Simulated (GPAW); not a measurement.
**CuI in GPAW: convergence with k mesh**

Input of the first run (k mesh 2 × 2 × 1); the others differ in this setting and in those tied to it:

run.py

```python
from ase.dft.bandgap import bandgap
from ase.io import read, write
from ase.units import GPa
from gpaw import GPAW, PW

atoms = read('CuI.xyz')

calc = GPAW(mode=PW(600),
            xc='LDA',
            kpts={'size': (2, 2, 1), 'gamma': True},
            occupations={'name': 'fermi-dirac', 'width': 0.05},
            nbands=34,
            convergence={'density': 1e-05, 'energy': 1e-05},
            maxiter=100,
            txt='gpaw.txt')
atoms.calc = calc
energy = atoms.get_potential_energy()
forces = atoms.get_forces()
stress = atoms.get_stress()
calc.write('gs.gpw')
write('result.traj', atoms)
print(f'Energy: {energy:.6f} eV')
print('Forces (eV/A):')
print(forces.round(4))
print('Stress (GPa):', (stress / GPa).round(3))
print('Fermi level:', round(calc.get_fermi_level(), 4), 'eV')
print(f'Gap: {bandgap(calc)[0]:.4f} eV, direct: {bandgap(calc, direct=True)[0]:.4f} eV')
```

Contents of CuI.xyz:

```xyz
4
Lattice="4.3100000000 0.0000000000 0.0000000000 -2.1550000000 3.7325694903 0.0000000000 0.0000000000 0.0000000000 7.0900000000" Properties=species:S:1:pos:R:3 pbc="T T T"
I      2.1550000002      1.2441898300      6.2746500000
I     -0.0000000002      2.4883796603      2.7296500000
Cu     2.1550000002      1.2441898300      3.5450000000
Cu    -0.0000000002      2.4883796603      0.0000000000
```

Potentials or basis: the program's PAW data sets (release 1.2.1) made for this functional, pw.

Run with:

```console
$ OMP_NUM_THREADS=1 python run.py
```

Measurements of this composition are mostly on another form, of space group No. 216.

Hardware: 1 thread of Arm Neoverse V2, with other jobs on the host.

Problem. The values tried are 2 × 2 × 1, 3 × 3 × 2, 4 × 4 × 2, 5 × 5 × 3, 6 × 6 × 3, 7 × 7 × 4, 8 × 8 × 4, 10 × 10 × 5, loosest first. From which on does the largest force stay within 0.005 eV/Å of the tightest run that finished?

Solution. From 5 × 5 × 3 on.

```csv
k mesh,"energy less the tightest run, at zero smearing (meV/atom)",pressure (GPa),largest force (eV/Å),gap on the mesh (eV),SCF cycles,CPU time (s),peak memory (GiB)
2 × 2 × 1,199.89,-2.81,0.194,0.942,11,5.6,0.17
3 × 3 × 2,43.55,-4.00,0.179,0.931,11,13,0.18
4 × 4 × 2,9.55,-4.39,0.140,0.936,11,17,0.19
5 × 5 × 3,2.86,-4.45,0.130,0.938,11,25,0.2
6 × 6 × 3,1.04,-4.48,0.126,0.939,11,34,0.21
7 × 7 × 4,0.25,-4.49,0.126,0.940,11,56,0.25
8 × 8 × 4,0.10,-4.49,0.126,0.940,11,70,0.27
10 × 10 × 5,0.00,-4.49,0.126,0.940,11,110,0.34
```

Against the tightest run, the energy stays within 1 meV/atom from 7 × 7 × 4 on; the pressure stays within 0.1 GPa from 5 × 5 × 3 on; the gap on the mesh stays within 0.01 eV from 2 × 2 × 1 on. Meshes of other sizes hit other points, so gaps and Fermi surfaces needn't settle smoothly. The tightest run that finished is the yardstick and may itself not be fully converged.

Caveat, for the tightest run too: with these Cu and Au data sets, volumes or pressures lay over 1.5 % or 2 GPa off other programs in two to four cells of ten; spin-orbit coupling is left out, which moves the levels of the heavy elements.
